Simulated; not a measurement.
Single points with PBEsol, PAW, spin-restricted, at the geometries given.

**Question.** Which of them gave these results: gap on the mesh 2.59 eV, pressure -4.3 GPa, largest force 0.02 eV/Å, largest positive Bader charge +2.16 e?
A.
HIO (420 eV, 5×5×2 mesh on the cell that ran, as a rule the primitive one, fermi-dirac 0.1 eV)
```cif
data_structure
_symmetry_space_group_name_H-M 'P 1'
_symmetry_Int_Tables_number 1
_cell_length_a 3.6841
_cell_length_b 3.6661
_cell_length_c 8.4395
_cell_angle_alpha 91.231
_cell_angle_beta 89.032
_cell_angle_gamma 89.721
_cell_volume 113.94
loop_
_atom_site_label
_atom_site_type_symbol
_atom_site_fract_x
_atom_site_fract_y
_atom_site_fract_z
_atom_site_occupancy
I1 I 0.21210 0.20637 0.63554 1
I2 I 0.75719 0.72512 0.33373 1
H1 H 0.25972 0.28713 0.23728 1
H2 H 0.79611 0.73524 0.78291 1
O1 O 0.79233 0.26779 0.97309 1
O2 O 0.28330 0.73303 0.00770 1
```
B.
PaO (420 eV, 12×12×12 mesh on the cell that ran, as a rule the primitive one, fermi-dirac 0.1 eV)
Space group Fm-3m (No. 225). a = 4.965 Å, b = 4.965 Å, c = 4.965 Å, α = 90.00°, β = 90.00°, γ = 90.00°
```
atom  site  symmetry       x       y       z
   O    4a      m-3m  0.0000  0.0000  0.0000
  Pa    4b      m-3m  0.5000  0.0000  0.0000
```
C.
YCuO2 (420 eV, 8×8×3 mesh on the cell that ran, as a rule the primitive one, fermi-dirac 0.1 eV)
Space group P6_3/mmc (No. 194). a = 3.547 Å, b = 3.547 Å, c = 11.428 Å, α = 90.00°, β = 90.00°, γ = 120.00°
```csv
atom,site,symmetry,x,y,z
Y,2a,-3m.,0.0000,0.0000,0.5000
O,4f,3m.,0.3333,0.6667,0.5905
Cu,2d,-6m2,0.3333,0.6667,0.7500
```

**Answer.** C. The others gave HIO: no gap, -10.6 GPa; PaO: no gap, -10.3 GPa.

Origins: HIO, a known structure type with other elements, at an estimated volume; YCuO2, a database entry at a rescaled volume; PaO, a database entry at a rescaled volume. Caveats for one or more cells: many states at the Fermi level without spin polarisation, so a magnetic state may lie lower; the k mesh is coarse if the cell is a metal; atoms or cell far from equilibrium.

Run times: 3 timed runs behind this (inputs of 2 to 8 atoms) took 9.4 to 75 s of wall time each, on one thread (processor not recorded). The program was a development build.
